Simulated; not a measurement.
# GdBi: how the settings move a single-point run

Question: which choices in the input matter for GdBi?

Method: reference: DFT, PBE, PAW with the program's default frozen-core files, scalar-relativistic.

**1. The starting structure**

It takes space group Fm-3m (No. 225, cubic). Conventional cell: a = 6.388 Å, b = 6.388 Å, c = 6.388 Å, α = 90.00°, β = 90.00°, γ = 90.00°. Gd (site symmetry m-3m) is surrounded by 6 Bi at 3.19 Å. Bi (site symmetry m-3m) has 6 Gd at 3.19 Å as nearest neighbours.

Structure file:

```
CELL_PARAMETERS angstrom
0.00000 3.19415 3.19415
-3.19415 3.19415 0.00000
-3.19415 -3.19415 6.38830
ATOMIC_POSITIONS crystal
Gd 0.00000 0.00000 0.00000
Gd 0.00000 0.50000 0.50000
Bi 0.50000 0.25000 0.75000
Bi 0.50000 0.75000 0.25000
```

**2. Baseline**

File input.yaml:

```yaml
crystal:
  lattice:
    - [0.0, 3.1941487437, 3.1941487437]
    - [-3.1941487437, 3.1941487437, 0.0]
    - [-3.1941487437, -3.1941487437, 6.3882974874]
  atoms:
    - { symbol: Gd, position: [0.0, 0.0, 0.0] }
    - { symbol: Gd, position: [0.0, 0.5, 0.5] }
    - { symbol: Bi, position: [0.5, 0.25, 0.75] }
    - { symbol: Bi, position: [0.5, 0.75, 0.25] }
kpoints:
  mp_grid: { grid: [8, 8, 8] }
scf:
  occupations: { method: fermi_dirac, width: 0.08 }
hamiltonian:
  xc: pbe
  pseudopotentials: { kind: paw }
output:
  forces: true
  stress: true
  eigenvalues: true
```

The run is started by

```
dft run input.yaml --threads 2 --pin off --max-ram 6144MiB --backend cpu --events-out ev --progress --plain --runs-dir out
```

**3. Changed: chi_scale 0.1, lower_state_search light**

Edit input.yaml of step 2 so:

```diff
@@ -14,2 +14,4 @@
   occupations: { method: fermi_dirac, width: 0.08 }
+  initial_density: { chi_scale: 0.1 }
+  lower_state_search: light
 hamiltonian:
@@ -21 +23,5 @@
   eigenvalues: true
+  write_density: true
+  write_potential: true
+  elf: true
+  volumetric_format: npy
```

Before running it: what results should come out? Wanted: for each run, ending; energy change; pressure; gap; force.

The runs gave:

| run | ending | energy change | pressure (GPa) | gap (eV) | force (eV/Å) | cycles | time |
| --- | --- | --- | --- | --- | --- | --- | --- |
| reference | converged | 0 | 1.0 | 0.00 | 0.00 | 16 | 16 s |
| 1: chi_scale 0.1, lower_state_search light | converged | 0.0 meV/atom | 1.0 | 0.00 | 0.00 | 19 | 22 s |

Times don't compare one to one where runs were asked for different outputs or read a saved state (see the inputs); cycles may leave out searches for a lower state.

Residual by cycle in the longest SCF loop of each run; runs are numbered as in the table. The quantity is the density residual dr2, in eV.

| cycle | reference | run 1 |
| --- | --- | --- |
| 1 | 0.198 | 454 |
| 3 | 8.6e-4 | 1.24 |
| 4 | 0.011 | 0.358 |
| 6 | 1.7e-4 | 0.0894 |
| 8 | 4.5e-6 | 0.0826 |
| 9 | 2.5e-6 | 0.0366 |
| 11 | 1.0e-7 | 0.00106 |
| 12 | 3.0e-8 | 6.8e-5 |
| 14 | 8.6e-7 | 1.9e-5 |
| 16 | 1.1e-8 | 2.1e-6 |
| 17 | - | 2.9e-7 |
| 19 | - | 1.1e-8 |

**Reading.** The changed input (start and search for lower states) leaves the energy the same to the digits printed. The reference leaves spin out although Gd can carry a moment, so its state need not be the lowest.

Cost: of two timed runs behind this (inputs of 4 atoms), the shorter took 16 s of wall time and the longer 22 s, on 2 threads of Intel Xeon Platinum 8259CL (Skylake/Cascade Lake). The hosts were shared with other jobs. The program was a development build.
